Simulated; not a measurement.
**ZrGeSe: how the axes shrink under pressure**

ZrGeSe, P4/nmm, a = 3.719 Å, c = 8.375 Å. The structure is a COD entry; whether it is the stable form wasn't checked. The program: r2SCAN, PAW, 500 eV, Γ-centred 10×10×4 mesh on 6 atoms, Gaussian smearing 0.10 eV; no spin polarisation. Cell and atoms are relaxed at each pressure, and no other structure is tried, so the rows at high pressure may lie past a change of phase. y = 100 ln(c/c0) with c0 = 8.3750 Å, so nearly a change in per cent. The pressures are the targets, met within 0.04 GPa.

```
P (GPa) y  100 ln(a/a0)
   -1.0      ?             ?
    0.0   0.00          0.00
    1.0  -0.33         -0.27
    4.0  -1.38         -1.00
   12.0  -3.43         -2.73
   25.0  -5.83         -4.99
   50.0  -9.06         -8.23
```

**Question.** Fit y = c1 P + c2 P² to the other rows, give the linear compressibility along c, and predict the missing y.

**Answer.** Least squares on the rows shown. y = −0.3009 P + 0.002408 P². The linear compressibility along c is −c1/100 = 3.01 per TPa, against 2.40 along a from the same fit to the last column (its missing entry is 0.23): the crystal is softer along c at low pressure. The runs next to zero pressure give 4.23 and 2.51, so a parabola over the whole range misstates the start. With a term in P³ added, the coefficient of P becomes -0.3568, 19 % more, which shows how far this figure hangs on the form. At P = -1.0 the fit asked for gives 0.30. The run gave 0.51, so the fit is 0.21 too low, within twice the rms miss on the fitted rows (0.15).

The mesh isn't the same in all rows (10×10×4, 10×10×6).

Cost: 7 of the runs behind this (inputs of 6 atoms) took 3.9 to 11 min of wall time each (median 5.2 min), on one thread of Arm Neoverse N1 or Arm Neoverse V1. For example: r2SCAN cell relaxation, 11 min. Launch command: `dft run input.yaml --threads 1 --pin off --max-ram 2560MiB --backend cpu --events-out ev --progress --plain --runs-dir out`. The hosts were shared with other jobs. The program was a development build.
